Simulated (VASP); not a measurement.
The system is ScF3.

```
Sc F
1.0
     4.01245    0.00000    0.00000
     0.00000    4.01245    0.00000
     0.00000    0.00000    4.01245
Sc F
1 3
Direct
  0.00000 0.00000 0.00000
  0.50000 0.00000 0.00000
  0.00000 0.50000 0.00000
  0.00000 0.00000 0.50000
```

- Program: VASP 6.6.1
- Task: relaxation of cell and atoms
- Functional: PBE
- Potentials or basis: VASP PAW PBE potentials, release 64 (Sc_sv, F)
- Cutoff: 520 eV
- k mesh: 7 × 7 × 7
- Occupations: gaussian, width 0.1 eV
- Spin: no spin polarisation

At the start: pressure 4.2 GPa; volume 16.15 Å³/atom.

Task: Where does the relaxation end?

Result: Over 3 steps the energy falls by 8.6 meV/atom and the volume is 16.83 Å³/atom (+4.2 %); space group Pm-3m (No. 221, to 0.05 Å).

The path:
| step | energy change (eV) | largest force (eV/Å) | pressure (GPa) | volume (Å³) |
| --- | --- | --- | --- | --- |
| 1 | 0.0000 | 0.0000 | 4.24 | 64.60 |
| 2 | -0.0268 | 0.0000 | -1.80 | 68.68 |
| 3 | -0.0346 | 0.0000 | -0.03 | 67.31 |

Final structure:
```
CELL_PARAMETERS angstrom
4.06787 0.00000 0.00000
0.00000 4.06787 0.00000
0.00000 0.00000 4.06787
ATOMIC_POSITIONS crystal
Sc 0.00000 0.00000 0.00000
F 0.50000 0.00000 0.00000
F 0.00000 0.50000 0.00000
F 0.00000 0.00000 0.50000
```

Run time: the PBE cell relaxation behind this (4 atoms in its input) took 24 s of wall time on one MPI rank of Intel Xeon 6975P-C (Granite Rapids). The command was `mpirun -np 1 vasp_std > vasp.out`. The host was shared with other jobs.
